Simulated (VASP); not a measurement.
A run of VASP 6.6.1 is set up as follows.

Contents of INCAR:

```
SYSTEM = CdO
PREC = Accurate ; ENCUT = 520
EDIFF = 1E-6 ; ISMEAR = -1
SIGMA = 0.05 ; LREAL = .False.
LASPH = .True. ; NELM = 80
ALGO = Normal ; ISIF = 2
LWAVE = .False. ; LCHARG = .False.
METAGGA = R2SCAN ; LMIXTAU = .True.
```

The input KPOINTS:

```
regular mesh
0
Gamma
  6 6 4
  0 0 0
```

The input POSCAR:

```
CdO
1.0
    3.6438946123      0.0000000000      0.0000000000
   -1.8219473062      3.1557053030      0.0000000000
    0.0000000000      0.0000000000      5.7284941100
Cd O
2 2
Direct
    0.3333333333      0.6666666667      0.9986615200
    0.6666666667      0.3333333333      0.4986615200
    0.3333333333      0.6666666667      0.3862384800
    0.6666666667      0.3333333333      0.8862384800
```

KPOINTS_OPT

```
path GMKGALHA,LM,KH
20
line-mode
reciprocal
 0.0000000000  0.0000000000  0.0000000000  G
 0.5000000000  0.0000000000  0.0000000000  M

 0.5000000000  0.0000000000  0.0000000000  M
 0.3333333333  0.3333333333  0.0000000000  K

 0.3333333333  0.3333333333  0.0000000000  K
 0.0000000000  0.0000000000  0.0000000000  G

 0.0000000000  0.0000000000  0.0000000000  G
 0.0000000000  0.0000000000  0.5000000000  A

 0.0000000000  0.0000000000  0.5000000000  A
 0.5000000000  0.0000000000  0.5000000000  L

 0.5000000000  0.0000000000  0.5000000000  L
 0.3333333333  0.3333333333  0.5000000000  H

 0.3333333333  0.3333333333  0.5000000000  H
 0.0000000000  0.0000000000  0.5000000000  A

 0.5000000000  0.0000000000  0.5000000000  L
 0.5000000000  0.0000000000  0.0000000000  M

 0.3333333333  0.3333333333  0.0000000000  K
 0.3333333333  0.3333333333  0.5000000000  H
```

Potentials or basis: VASP PAW PBE potentials, release 64 (Cd, O).

Command:

```sh
$ cat potpaw_PBE.64/Cd/POTCAR potpaw_PBE.64/O/POTCAR > POTCAR
$ mpirun -np 1 vasp_std > vasp.out
```

Q: Estimate the pressure.

A: 0.2 GPa.

Q: What does it give for the largest force?

A: 0.013 eV/Å.

Q: What does it give for the band gap on the k mesh?

A: 0.15 eV, direct.

Stress tensor (GPa, compression positive):
```
0.34 0.00 0.00
0.00 0.34 0.00
0.00 0.00 0.06
```

Caveat: the PAW data sets were made with another functional, which shifts forces and pressure a little. r2SCAN opens gaps a little over a GGA but as a rule still falls short of measured ones.

Run time: the r2SCAN band structure behind this (4 atoms in its input) took 8.8 min on one MPI rank of Intel Xeon Platinum 8259CL (Skylake/Cascade Lake). The host was shared with other jobs, which can slow a run.
